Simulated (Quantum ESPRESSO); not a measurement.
**SiRu under changes of volume**

One of the cells (12.399 Å³/atom); the others are scaled copies at fixed shape and fractional positions:

```
Ru Si
1.0
     2.91612    0.00000    0.00000
     0.00000    2.91612    0.00000
     0.00000    0.00000    2.91612
Ru Si
1 1
Direct
  0.00000 0.00000 0.00000
  0.50000 0.50000 0.50000
```

The cell comes from a database or a generator and needn't be the stable form of this composition.

```yaml
Program: Quantum ESPRESSO 7.5
Functional: PBE
Potentials_or_basis: SSSP 1.3 efficiency PBE
Cutoff: 816 eV
Density_cutoff: 5987 eV
k_mesh: 9 × 9 × 9
Occupations: fermi-dirac, width 0.05 eV
Spin: no spin polarisation
```

```csv
volume (Å³/atom),energy over the lowest point (meV/atom),pressure (GPa)
11.655,?,?
11.903,40.37,18.0
12.151,17.47,11.4
12.399,4.32,5.4
12.647,0.00,0.1
12.895,3.57,-4.7
13.143,14.22,-9.1
```

What does the run at 11.655 Å³/atom give?

Energy over the lowest point 74.00 meV/atom; pressure 25.3 GPa.

Worked out: A Birch-Murnaghan fit of order 3 (a polynomial in V^(-2/3)) to the other rows has its minimum at 12.65 Å³/atom with B0 = V·E''(V) = 259 GPa and B' = 4.5. It gives 74.20 meV/atom at 11.655 Å³/atom, against the run's 74.00, and -dE/dV = 25.6 GPa, against 25.3.

Energies are extrapolated to zero smearing.

Cost: 7 timed runs behind this (PBE single point; inputs of 2 atoms) took 12 to 16 s of wall time each (median 14 s), on one thread of Arm Neoverse V1. Launch command: `OMP_NUM_THREADS=1 pw.x -in pw.in > pw.out`. The hosts were shared with other jobs.
